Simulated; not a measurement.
Does CsCaBr3 in Pm-3m form from CaBr2 and CsBr?

Plane-wave DFT with scalar-relativistic PAW potentials, cutoff 500 eV, Γ-centred meshes chosen by cell and gap, Gaussian smearing with energies taken to zero width. Every cell was relaxed (cell and atoms) in a run of its own, within the symmetry of its start. Functional: r2SCAN.

The ternary relaxed to Pm-3m, 5 atoms in the computed cell, a = 5.709 Å; sites (symmetry × multiplicity) Cs m-3m × 1, Ca m-3m × 1, Br 4/mm.m × 3.

Total energies hold large constants for each element; a whole number of eV per atom of each element is taken off below, which cancels in a balanced reaction.

| compound | lowest structure computed | structures tried | V (Å³/atom) | gap on mesh (eV) | E (eV per formula unit, common shift removed) |
| --- | --- | --- | --- | --- | --- |
| CsCaBr3 | Pm-3m | 1 | 37.21 | 5.20 | -10.4482 |
| CaBr2 | Pnnm | 2 | 33.03 | 5.17 | -6.3066 |
| CsBr | Pm-3m | 2 | 40.38 | 5.19 | -3.8367 |

Q: Balance the reaction and work out its energy at 0 K.

A: The balance is CaBr2 + CsBr → CsCaBr3. ΔE = -0.305 eV per formula unit, -61 meV/atom, and the volume changes by 3.4 %. The ternary lies below these binaries, so it can form from them; whether it is stable also hangs on other ternaries and on other oxidation states, which this balance leaves out. Against the elements it is bound by 2.25 eV/atom, 37 times the size of this reaction energy: most of the binding is already in the binaries, and stability is decided by the small rest. A lower form of a binary that wasn't tried would raise the value, and a lower form of the ternary would lower it.

Spin-orbit coupling is left out, which matters for the bands of heavy elements.

Time and hardware: 6 timed runs behind this took 7.2 s to 2.4 min of wall time each (median 15 s), on one thread of Arm Neoverse V2 or Intel Xeon Platinum 8488C (Sapphire Rapids), where recorded. Launch command of the longest: `dft run input.yaml --threads 1 --pin off --max-ram 2560MiB --backend cpu --events-out ev --progress --plain --runs-dir out`. Some hosts were shared, so the times are rough. The program was a development build.
